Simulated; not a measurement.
# BaCd: enthalpy against pressure

BaCd, Pm-3m, a = 4.264 Å. The structure is a Materials Project entry; whether it is the stable form wasn't checked. The program: PBE, PAW, 420 eV, Γ-centred 10×10×10 mesh on 2 atoms, Gaussian smearing 0.10 eV; no spin polarisation. Cell and atoms are relaxed at each pressure, and no other structure is tried, so the rows at high pressure may lie past a change of phase. y is the enthalpy over the state at zero pressure; there V0 = 38.776 Å³/atom. The pressures are the targets, met within 0.07 GPa.

```
P (GPa) y (eV/atom)
   -2.0      -0.5146
    0.0       0.0000
    2.0       0.4629
    5.0       1.0987
   10.0            ?
   20.0       3.7637
   40.0       6.6972
```

Task: Fit y = c1 P + c2 P² + c3 P³ to the other rows, say what c1 and c2 mean, and predict the missing value.

Result: Least squares on the rows shown. y = 0.23843 P − 0.0032612 P² + 3.7160×10⁻⁵ P³. Since dH/dP = V, c1 is V0: 0.23843 eV/GPa × 160.2 = 38.196 Å³ against 38.776; c2 = −V0/(2B0) gives B0 = 37 GPa, where a Birch–Murnaghan fit to the volumes of the same runs (not shown) gives 19.8 GPa: a cubic over this range folds the higher terms into c2. Above P = −c2/(3 c3) = 29 GPa the cubic's slope, the volume, would rise with pressure, so the form fails there. At P = 10.0 the fit asked for gives 2.0953 eV/atom. The run gave 2.0596 eV/atom, so the fit is 0.0357 eV/atom too high, 0.5 % of the span of the series, against an rms of 0.0132 eV/atom on the fitted rows. With a term in P⁴ added, a fit to the same known rows predicts 2.0342 eV/atom, a smaller miss on the other side. Also, this row ran on the mesh 12×12×12, its neighbour on 10×10×10, which can shift it a little.

The mesh isn't the same in all rows (10×10×10, 12×12×12).

Cost: 7 of the runs behind this (inputs of 2 atoms) took 9.2 to 18 s of wall time each (median 14 s), on 1 to 2 threads of Arm Neoverse V1 (where recorded). Of these: PBE cell relaxation, 11 s on 2 threads. Launch command of the longest: `dft run input.yaml --threads 1 --pin off --max-ram 1331MiB --backend cpu --events-out ev --progress --plain --runs-dir out`. Some hosts were shared, so the times are rough. The program was a development build.
